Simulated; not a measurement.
**LiPt: a hydrostatic pressure series**

The task here is to estimate one member of a computed series from the others.

Program: an electronic-structure code. Level of theory: DFT PBE, scalar-relativistic, plane waves, PAW. These are calculated values, not measurements.

1 further run of the same task is left out (set aside as unsound or not needed).

## The system as given

Symmetry: P-6m2, No. 187, hexagonal system. Conventional cell: a = 2.760 Å, b = 2.760 Å, c = 4.229 Å, α = 90.00°, β = 90.00°, γ = 120.00°. Li (site symmetry -6m2) is surrounded by 6 Pt at 2.65 Å and 6 Li at 2.76 Å. Around Pt (site symmetry -6m2) lie 6 Li at 2.65 Å and 6 Pt at 2.76 Å.

Structure file:

```cif
data_structure
_symmetry_space_group_name_H-M 'P-6m2'
_symmetry_Int_Tables_number 187
_cell_length_a 2.7600
_cell_length_b 2.7600
_cell_length_c 4.2287
_cell_angle_alpha 90.000
_cell_angle_beta 90.000
_cell_angle_gamma 120.000
_cell_volume 27.90
loop_
_atom_site_label
_atom_site_type_symbol
_atom_site_symmetry_multiplicity
_atom_site_Wyckoff_symbol
_atom_site_fract_x
_atom_site_fract_y
_atom_site_fract_z
_atom_site_occupancy
Li1 Li 1 b 0.00000 0.00000 0.50000 1
Pt1 Pt 1 e 0.66667 0.33333 0.00000 1
```

This cell was relaxed beforehand with the same method: volume 13.95 Å³/atom, gap on the mesh none (metal).

Set-up of the first run:

File input.yaml:

```yaml
crystal:
  lattice:
    - [2.7778738689, 0.0, 0.0]
    - [-1.3889369344, 2.405709339, 0.0]
    - [0.0, 0.0, 4.2560347591]
  atoms:
    - { symbol: Li, position: [0.0, 0.0, 0.5] }
    - { symbol: Pt, position: [0.6666666667, 0.3333333333, 0.0] }
basis:
  ecutwfc: 420
kpoints:
  mp_grid: { grid: [18, 18, 10] }
hamiltonian:
  xc: pbe
scf:
  occupations: { method: gaussian, width: 0.1 }
output:
  forces: true
  stress: true
  eigenvalues: true
relax:
  adjacent_minimum: "off"
  f_tol: 0.008
  max_steps: 50
  cell: { stress_tol: 0.08, p_target: -2.0 }
```

Command:

```console
dft run input.yaml --threads 1 --pin off --max-ram 1331MiB --backend cpu --events-out ev --progress --plain --runs-dir out
```

Among the steps run: Relaxing at -2 GPa; Target pressure 2 GPa; Relaxing at 5 GPa; Target pressure 10 GPa; Relaxing at 20 GPa; Relaxing at 40 GPa.

One of the session's tables, all rows but one given; the rest of the session is left out.

Lengths are those of the vectors of the cell that was run:

| P (GPa) | V (Å³/atom) | a (Å) | b (Å) | c (Å) | ΔH (eV/atom) |
| --- | --- | --- | --- | --- | --- |
| -2 | 14.23 | 2.772 | 2.772 | 4.277 | -0.176 |
| 0 | 13.95 | 2.760 | 2.760 | 4.229 | 0.000 |
| 2 | 13.70 | 2.749 | 2.749 | 4.185 | 0.173 |
| 5 | ? | ? | ? | ? | ? |
| 10 | 12.90 | 2.714 | 2.714 | 4.043 | 0.836 |
| 20 | 12.15 | 2.681 | 2.681 | 3.904 | 1.616 |
| 40 | 11.11 | 2.634 | 2.634 | 3.698 | 3.064 |

Q: Estimate the row for P (GPa) = 5 from the others.

Worked estimate for «V (Å³/atom)». A straight line through the neighbours (2, 13.70) and (10, 12.90) gives 13.70 + (12.90 − 13.70) × (5 − 2) / (10 − 2) = 13.40; a parabola fitted to 4 rows on both sides gives 13.38.

As computed: V (Å³/atom): 13.37; a (Å): 2.735; b (Å): 2.735; c (Å): 4.128; ΔH (eV/atom): 0.426. In «V (Å³/atom)» the line misses by +0.03 and the parabola by +0.01.

ΔH is E + PV over the energy at zero pressure; a, b and c are the vectors of the computed cell. 

Cost: 7 timed runs behind this (inputs of 2 atoms) took 14 to 46 s of wall time each (median 16 s), on one thread of Arm Neoverse V1 (where recorded). Among them: PBE cell relaxation, 46 s. Some hosts were shared, so the times are rough. The program was a development build.
